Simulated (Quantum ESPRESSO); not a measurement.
# SnSe (Fm-3m) in Quantum ESPRESSO: reference runs

Reference runs on SnSe: the cell as given and a disturbed copy.

Everything below comes from runs of Quantum ESPRESSO 7.5. Logs are shortened: lines on timing, memory, paths and dates and some standing lists are left out, and cuts for length are marked.

## Step 1: The crystal as given

It takes space group Fm-3m (No. 225, cubic). The conventional cell has a = 6.020 Å, b = 6.020 Å, c = 6.020 Å, α = 90.00°, β = 90.00°, γ = 90.00°. Sn (site symmetry m-3m) is surrounded by 6 Se at 3.01 Å. Around Se (site symmetry m-3m) lie 6 Sn at 3.01 Å.

Measurements of this composition are mostly on another form, of space group No. 62.

## Step 2: Single point, PBE

pw.in reads:

```
&CONTROL
  calculation = 'scf'
  prefix = 'pwscf'
  outdir = './tmp'
  pseudo_dir = './pseudo'
  tprnfor = .true.
  tstress = .true.
  disk_io = 'nowf'
/
&SYSTEM
  ibrav = 0
  nat = 2
  ntyp = 2
  ecutwfc = 60
  ecutrho = 480
  nbnd = 16
  occupations = 'smearing'
  smearing = 'fd'
  degauss = 0.00367493
/
&ELECTRONS
  conv_thr = 4d-10
  electron_maxstep = 120
  mixing_beta = 0.5
/
ATOMIC_SPECIES
Sn   118.7100 Sn_pbe_v1.uspp.F.UPF
Se    78.9710 Se_pbe_v1.uspp.F.UPF
CELL_PARAMETERS angstrom
   0.0000000000    3.0100000000    3.0100000000
   3.0100000000    0.0000000000    3.0100000000
   3.0100000000    3.0100000000    0.0000000000
ATOMIC_POSITIONS crystal
Sn     0.0000000000    0.0000000000    0.0000000000
Se     0.5000000000    0.5000000000    0.5000000000
K_POINTS automatic
8 8 8 0 0 0
```

Potentials or basis: SSSP 1.3 efficiency PBE.

Run with:

```console
> OMP_NUM_THREADS=1 pw.x -in pw.in > pw.out
```

pw.out:

```text
This program is part of the open-source Quantum ESPRESSO suite
     for quantum simulation of materials; please cite
[... 9 lines left out ...]
     --------------------
     sticks:   dense  smooth     PW     G-vecs:    dense   smooth      PW
     Sum        2149    1069    313                65427    23049    3719

     Using Slab Decomposition

     bravais-lattice index     =            0
     lattice parameter (alat)  =       8.0442  a.u.
     unit-cell volume          =     368.0663 (a.u.)^3
     number of atoms/cell      =            2
     number of atomic types    =            2
     number of electrons       =        20.00
     number of Kohn-Sham states=           16
     kinetic-energy cutoff     =      60.0000  Ry
     charge density cutoff     =     480.0000  Ry
     scf convergence threshold =      4.0E-10
     mixing beta               =       0.5000
     number of iterations used =            8  plain     mixing
     Exchange-correlation= SLA  PW   PBE  PBE
                           (   1   4   3   4   0   0   0)

     celldm(1)=   8.044154  celldm(2)=   0.000000  celldm(3)=   0.000000
     celldm(4)=   0.000000  celldm(5)=   0.000000  celldm(6)=   0.000000

     crystal axes: (cart. coord. in units of alat)
               a(1) = (   0.000000   0.707107   0.707107 )
               a(2) = (   0.707107   0.000000   0.707107 )
               a(3) = (   0.707107   0.707107   0.000000 )

     reciprocal axes: (cart. coord. in units 2 pi/alat)
               b(1) = ( -0.707107  0.707107  0.707107 )
               b(2) = (  0.707107 -0.707107  0.707107 )
               b(3) = (  0.707107  0.707107 -0.707107 )

     PseudoPot. # 1 for Sn read from file:
     Sn_pbe_v1.uspp.F.UPF
     Pseudo is Ultrasoft + core correction, Zval = 14.0
     Generated by new atomic code, or converted to UPF format
     Using radial grid of  891 points,  6 beta functions with:
                l(1) =   0
                l(2) =   0
                l(3) =   1
                l(4) =   1
                l(5) =   2
                l(6) =   2
     Q(r) pseudized with  6 coefficients,  rinner =    1.200   1.200   1.200
                                                       1.200   1.200

     PseudoPot. # 2 for Se read from file:
     Se_pbe_v1.uspp.F.UPF
     Pseudo is Ultrasoft + core correction, Zval =  6.0
     Generated by new atomic code, or converted to UPF format
     Using radial grid of  877 points,  6 beta functions with:
                l(1) =   0
                l(2) =   0
                l(3) =   1
                l(4) =   1
                l(5) =   2
                l(6) =   2
     Q(r) pseudized with  8 coefficients,  rinner =    1.300   1.300   1.300
                                                       1.300   1.300

     atomic species   valence    mass     pseudopotential
     Sn               14.00   118.71000     Sn( 1.00)
     Se                6.00    78.97100     Se( 1.00)

     48 Sym. Ops., with inversion, found

   Cartesian axes

     site n.     atom                  positions (alat units)
         1        Sn     tau(   1) = (   0.0000000   0.0000000   0.0000000  )
         2        Se     tau(   2) = (   0.7071068   0.7071068   0.7071068  )

     number of k points=    29  Fermi-Dirac smearing, width (Ry)=  0.0037
                       cart. coord. in units 2pi/alat
        k(    1) = (   0.0000000   0.0000000   0.0000000), wk =   0.0039062
        k(    2) = (   0.0883883   0.0883883  -0.0883883), wk =   0.0312500
        k(    3) = (   0.1767767   0.1767767  -0.1767767), wk =   0.0312500
        k(    4) = (   0.2651650   0.2651650  -0.2651650), wk =   0.0312500
        k(    5) = (  -0.3535534  -0.3535534   0.3535534), wk =   0.0156250
        k(    6) = (   0.1767767   0.0000000   0.0000000), wk =   0.0234375
[... 21 lines left out ...]
        k(   28) = (  -0.7071068   0.1767767  -0.0000000), wk =   0.0468750
        k(   29) = (  -0.7071068   0.3535534   0.0000000), wk =   0.0234375

     Dense  grid:    65427 G-vectors     FFT dimensions: (  60,  60,  60)

     Smooth grid:    23049 G-vectors     FFT dimensions: (  40,  40,  40)

     Initial potential from superposition of free atoms

     starting charge      18.9999, renormalised to      20.0000
     Starting wfcs are   13 randomized atomic wfcs +    3 random wfcs

     Self-consistent Calculation

     iteration #  1     ecut=    60.00 Ry     beta= 0.50
     Davidson diagonalization with overlap
     ethr =  1.00E-02,  avg # of iterations =  6.9

     total energy              =    -206.73689507 Ry
     estimated scf accuracy    <       0.65290345 Ry

     iteration #  2     ecut=    60.00 Ry     beta= 0.50
     Davidson diagonalization with overlap
     ethr =  3.26E-03,  avg # of iterations =  2.0
[... 43 lines left out ...]
     total energy              =    -206.90783124 Ry
     estimated scf accuracy    <       0.00000001 Ry

     iteration #  9     ecut=    60.00 Ry     beta= 0.50
     Davidson diagonalization with overlap
     ethr =  4.02E-11,  avg # of iterations =  2.0

     End of self-consistent calculation

          k = 0.0000 0.0000 0.0000 (  2891 PWs)   bands (ev):

   -13.5754 -13.5754 -13.5754 -13.5725 -13.5725  -5.8278   2.9717   5.8539
     5.8539   5.8539  12.3598  12.3598  12.3598  13.9136  13.9136  13.9136

          k = 0.0884 0.0884-0.0884 (  2842 PWs)   bands (ev):

   -13.5750 -13.5748 -13.5748 -13.5723 -13.5723  -5.7188   2.3924   5.8733
     5.8733   6.3113  11.4899  11.6302  11.6302  13.9018  14.2845  14.2845
[... 83 lines left out ...]
   -13.5971 -13.5799 -13.5668 -13.5597 -13.5589  -4.6665   1.4593   3.0951
     4.5741   4.8593  11.4046  12.7141  12.8619  13.5700  19.0476  19.2709

          k = 0.0000-0.5303 0.5303 (  2882 PWs)   bands (ev):

   -13.5933 -13.5753 -13.5699 -13.5624 -13.5603  -4.6240   1.0346   2.9824
     4.8821   5.5703  11.2808  11.6515  13.3325  13.3846  17.9169  18.0275

          k =-0.7071 0.0000 0.0000 (  2874 PWs)   bands (ev):

   -13.6006 -13.5818 -13.5649 -13.5579 -13.5579  -4.6202   2.0320   2.5748
     4.4068   4.4068  11.0733  13.3913  13.3913  14.0144  18.5114  19.6561

          k = 0.3536 0.1768 0.0000 (  2880 PWs)   bands (ev):

   -13.5824 -13.5759 -13.5734 -13.5670 -13.5646  -5.1915   1.1547   4.7261
     5.6453   6.9157   9.6732  10.8669  11.9726  13.4907  16.5090  17.4851

          k =-0.2652-0.4419 0.6187 (  2888 PWs)   bands (ev):
[... 16 lines left out ...]
   -13.5914 -13.5740 -13.5713 -13.5651 -13.5592  -4.6445   0.9453   3.3923
     4.0791   6.5952  10.1166  12.1891  12.9537  14.1104  16.4544  19.7023

          k = 0.0000-0.3536 0.5303 (  2890 PWs)   bands (ev):

   -13.5883 -13.5738 -13.5698 -13.5678 -13.5607  -4.6913   0.7529   3.5364
     4.4529   7.1845   9.3502  11.8476  12.6853  15.2765  15.4061  18.4827

          k =-0.7071 0.1768-0.0000 (  2894 PWs)   bands (ev):

   -13.5966 -13.5784 -13.5677 -13.5615 -13.5579  -4.6062   1.4918   2.7795
     4.0433   5.6114  11.5678  11.6840  13.6733  13.8010  17.8400  19.1067

          k =-0.7071 0.3536 0.0000 (  2872 PWs)   bands (ev):

   -13.5917 -13.5714 -13.5700 -13.5700 -13.5579  -4.5918   1.1318   3.3395
     3.3395   7.2337   9.5333  12.8158  12.8158  15.2697  15.2697  19.3314

     the Fermi energy is     8.3149 ev

!    total energy              =    -206.90783125 Ry
     estimated scf accuracy    <          2.2E-10 Ry
     smearing contrib. (-TS)   =      -0.00000366 Ry
     internal energy E=F+TS    =    -206.90782759 Ry

     The total energy is F=E-TS. E is the sum of the following terms:
     one-electron contribution =     -64.93678843 Ry
     hartree contribution      =      44.86008412 Ry
     xc contribution           =     -77.23666587 Ry
     ewald contribution        =    -109.59445741 Ry

     convergence has been achieved in   9 iterations

     Forces acting on atoms (cartesian axes, Ry/au):

     atom    1 type  1   force =     0.00000000    0.00000000   -0.00000000
     atom    2 type  2   force =    -0.00000000   -0.00000000    0.00000000

     Total force =     0.000000     Total SCF correction =     0.000000

     Computing stress (Cartesian axis) and pressure

          total   stress  (Ry/bohr**3)                   (kbar)     P=        9.16
   0.00006225  -0.00000000   0.00000000            9.16       -0.00        0.00
  -0.00000000   0.00006225   0.00000000           -0.00        9.16        0.00
   0.00000000   0.00000000   0.00006225            0.00        0.00        9.16

=------------------------------------------------------------------------------=
   JOB DONE.
=------------------------------------------------------------------------------=
```

It took 28 s on 1 thread of Arm Neoverse V2, shared host; peak memory 0.28 GiB.

Results:

```yaml
Free_energy: -2815.1245 eV
Pressure: 0.9 GPa
Band_gap_on_the_k_mesh: 0.58 eV, direct
```

Caveat: spin-orbit coupling is left out, which moves the levels of the heavy elements. A k mesh can miss the band edges.

## Step 3: Single point, PBE (atoms moved at random, drawn with an rms of 0.05 Å)

Changes to pw.in since step 2:

```diff
@@ -33,4 +33,4 @@
 ATOMIC_POSITIONS crystal
-Sn     0.0000000000    0.0000000000    0.0000000000
-Se     0.5000000000    0.5000000000    0.5000000000
+Sn    -0.0184030000    0.0023140000    0.0063990000
+Se     0.4963780000    0.5051110000    0.5036250000
 K_POINTS automatic
```

Potentials or basis: SSSP 1.3 efficiency PBE.

Run with:

```console
> OMP_NUM_THREADS=1 pw.x -in pw.in > pw.out
```

pw.out:

```text
This program is part of the open-source Quantum ESPRESSO suite
     for quantum simulation of materials; please cite
[... 6 lines left out ...]
     --------------------
     sticks:   dense  smooth     PW     G-vecs:    dense   smooth      PW
     Sum        2149    1069    313                65427    23049    3719

     Using Slab Decomposition

     bravais-lattice index     =            0
     lattice parameter (alat)  =       8.0442  a.u.
     unit-cell volume          =     368.0663 (a.u.)^3
     number of atoms/cell      =            2
     number of atomic types    =            2
     number of electrons       =        20.00
     number of Kohn-Sham states=           16
     kinetic-energy cutoff     =      60.0000  Ry
     charge density cutoff     =     480.0000  Ry
     scf convergence threshold =      4.0E-10
     mixing beta               =       0.5000
     number of iterations used =            8  plain     mixing
     Exchange-correlation= SLA  PW   PBE  PBE
                           (   1   4   3   4   0   0   0)

     celldm(1)=   8.044154  celldm(2)=   0.000000  celldm(3)=   0.000000
     celldm(4)=   0.000000  celldm(5)=   0.000000  celldm(6)=   0.000000

     crystal axes: (cart. coord. in units of alat)
               a(1) = (   0.000000   0.707107   0.707107 )
               a(2) = (   0.707107   0.000000   0.707107 )
               a(3) = (   0.707107   0.707107   0.000000 )

     reciprocal axes: (cart. coord. in units 2 pi/alat)
               b(1) = ( -0.707107  0.707107  0.707107 )
               b(2) = (  0.707107 -0.707107  0.707107 )
               b(3) = (  0.707107  0.707107 -0.707107 )

     PseudoPot. # 1 for Sn read from file:
     Sn_pbe_v1.uspp.F.UPF
[... 29 lines left out ...]

     No symmetry found

   Cartesian axes

     site n.     atom                  positions (alat units)
         1        Sn     tau(   1) = (   0.0061610  -0.0084881  -0.0113766  )
         2        Se     tau(   2) = (   0.7132841   0.7071089   0.7081597  )

     number of k points=   260  Fermi-Dirac smearing, width (Ry)=  0.0037

     Number of k-points >= 100: set verbosity='high' to print them.

     Dense  grid:    65427 G-vectors     FFT dimensions: (  60,  60,  60)

     Smooth grid:    23049 G-vectors     FFT dimensions: (  40,  40,  40)

     Initial potential from superposition of free atoms

     starting charge      18.9999, renormalised to      20.0000
     Starting wfcs are   13 randomized atomic wfcs +    3 random wfcs

     Self-consistent Calculation

     iteration #  1     ecut=    60.00 Ry     beta= 0.50
     Davidson diagonalization with overlap
     ethr =  1.00E-02,  avg # of iterations =  7.2

     total energy              =    -206.73710971 Ry
     estimated scf accuracy    <       0.65243545 Ry
[... 50 lines left out ...]
     iteration #  9     ecut=    60.00 Ry     beta= 0.50
     Davidson diagonalization with overlap
     ethr =  7.06E-12,  avg # of iterations =  2.1

     End of self-consistent calculation

     Number of k-points >= 100: set verbosity='high' to print the bands.

     the Fermi energy is     8.3143 ev

!    total energy              =    -206.90781267 Ry
     estimated scf accuracy    <          2.3E-11 Ry
     smearing contrib. (-TS)   =      -0.00000332 Ry
     internal energy E=F+TS    =    -206.90780935 Ry

     The total energy is F=E-TS. E is the sum of the following terms:
     one-electron contribution =     -64.96520667 Ry
     hartree contribution      =      44.87546114 Ry
     xc contribution           =     -77.23762052 Ry
     ewald contribution        =    -109.58044329 Ry

     convergence has been achieved in   9 iterations

     Forces acting on atoms (cartesian axes, Ry/au):

     atom    1 type  1   force =     0.00000040    0.00020885    0.00031547
     atom    2 type  2   force =    -0.00000040   -0.00020885   -0.00031547

     Total force =     0.000535     Total SCF correction =     0.000003

     Computing stress (Cartesian axis) and pressure

          total   stress  (Ry/bohr**3)                   (kbar)     P=        9.90
   0.00006465   0.00000000   0.00000000            9.51        0.00        0.00
   0.00000000   0.00006719   0.00000189            0.00        9.88        0.28
   0.00000000   0.00000189   0.00007012            0.00        0.28       10.31

=------------------------------------------------------------------------------=
   JOB DONE.
=------------------------------------------------------------------------------=
```

Wall time 2.9 min (1 thread of Arm Neoverse V2, shared host); peak memory 0.44 GiB.

What came out:

* Free energy: -2815.1242 eV
* Pressure: 1.0 GPa
* Largest force: 0.010 eV/Å
* Band gap on the k mesh: 0.57 eV, direct

Forces on the atoms (eV/Å):
```
Sn   0.000  0.005  0.008
Se   0.000 -0.005 -0.008
```

Levels at points of the mesh, in eV from the valence-band top:
```csv
k point,band 7,band 8,band 9,band 10,band 11,band 12,band 13,band 14
"(0.00, 0.00, 0.00)",-5.07,-2.20,-2.19,-2.19,4.28,4.29,4.32,5.87
"(0.00, 0.00, -0.50)",-8.05,-1.96,-1.95,0.00,0.57,1.26,1.27,8.24
"(0.00, -0.50, -0.50)",-6.01,-5.47,-3.64,-3.62,3.00,5.36,5.38,5.97
"(0.50, 0.50, 0.50)",-8.04,-1.96,-1.95,-0.03,0.60,1.25,1.27,8.23
"(-0.50, 0.00, 0.00)",-8.04,-1.96,-1.95,-0.03,0.60,1.25,1.27,8.23
"(0.00, -0.50, 0.00)",-8.05,-1.96,-1.95,0.00,0.57,1.26,1.27,8.24
"(-0.50, 0.00, -0.50)",-6.04,-5.44,-3.64,-3.63,3.01,5.36,5.37,5.97
"(-0.50, -0.50, 0.00)",-6.07,-5.41,-3.64,-3.64,3.02,5.35,5.36,5.98
```

Caveat: spin-orbit coupling is left out, which moves the levels of the heavy elements. A k mesh can miss the band edges.
